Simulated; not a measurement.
# Structures of AlCu: which is lowest?

Plane-wave DFT with scalar-relativistic PAW potentials, cutoff 420 eV, Γ-centred meshes chosen by cell and gap, Gaussian smearing with energies taken to zero width. Every cell was relaxed (cell and atoms) in a run of its own, within the symmetry of its start. Functional: LDA.

Relaxed structures (starts from databases or built by putting these elements on another compound's sites):
A. P-1, 10 atoms in the computed cell, a = 4.014 Å, b = 6.246 Å, c = 6.250 Å, α = 65.5°, β = 71.3°, γ = 71.3°; sites (symmetry × multiplicity) Al -1 × 1 + 1 × 2 + 1 × 2, Cu -1 × 1 + 1 × 2 + 1 × 2; start: database
B. Pm-3m, 2 atoms in the computed cell, a = 2.924 Å; sites (symmetry × multiplicity) Al m-3m × 1, Cu m-3m × 1; start: database

Task: Rank them by energy. Could pressure change the order?

Result:
```tsv
structure	group	E − E(lowest) (meV/atom)	V (Å³/atom)	gap on mesh (eV)
A	P-1	0.0	13.18	0.00
B	Pm-3m	88	12.50	0.00
```

A is lowest, 88 meV/atom under B. B is denser by 0.68 Å³/atom, so pressure favours it: ΔE/ΔV, with ΔE in eV and 1 eV/Å³ = 160.2 GPa, gives about 21 GPa for equal enthalpy if both cells were rigid; at such pressures compression changes ΔV much, so this is a scale only. Other structures may lie lower than all of these, and vibrations aren't counted.

Of two timed runs behind this (LDA cell relaxation; inputs of 2 to 10 atoms), the shorter took 22 s of wall time and the longer 7.7 min, on 1 to 2 threads of Arm Neoverse V1 or Intel Xeon at 2.7 GHz. Launch command of the longer: `dft run input.yaml --threads 2 --pin off --max-ram 5120MiB --backend cpu --events-out ev --progress --plain --runs-dir out`. The hosts were shared with other jobs. The program was a development build.
